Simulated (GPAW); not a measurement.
Runs of GPAW 26.7.0 on TePd. The structure is hexagonal, space group P6_3/mmc (No. 194). The conventional cell has a = 4.152 Å, b = 4.152 Å, c = 5.672 Å, α = 90.00°, β = 90.00°, γ = 120.00°. Te (site symmetry -6m2) has 6 Pd at 2.79 Å as nearest neighbours. Around Pd (site symmetry -3m) lie 6 Te at 2.79 Å and 2 Pd at 2.84 Å. 

```tsv
level	gap on the mesh (eV)	pressure (GPa)	relaxed volume (Å³/atom)
PBEsol+D4	none	-0.1	20.55
PBEsol	none	0.0	20.93
PBEsol+D3	none	0.0	20.42
PBEsol+D3(BJ)+ATM	none	0.0	(a)
PBEsol+D3(BJ)	none	-0.1	(b)
```

Alike in all rows: task relaxation of cell and atoms; potentials or basis PAW data sets generated in the run's folder for this functional, pw; no spin polarisation; cell relaxed; k mesh 5 × 5 × 3; cutoff (eV) 600; smearing fermi-dirac 0.05 eV; the mesh is coarse, so values aren't converged.

Estimate the missing entries.

(a) 20.33; (b) 20.22.

Caveats: all runs use coarse meshes; the real-space grid changes only in steps as the cell moves; pairwise dispersion overbinds metals, which lowers pressure and volume (some runs).

A k mesh can miss the band edges, and the runs leave out spin-orbit coupling on Pd, Te.

A gap of «none» marks a metal or a gap under the smearing width.

Time and hardware: 5 timed runs behind this (inputs of 4 atoms) took 1.9 to 4.7 min of wall time each (median 2.9 min), on one thread of Arm Neoverse V2. Of these: PBEsol cell relaxation, 1.9 min; PBEsol+D4 cell relaxation, 4.7 min. Each time covers all that its run computed. The hosts were shared with other jobs, which can slow a run.
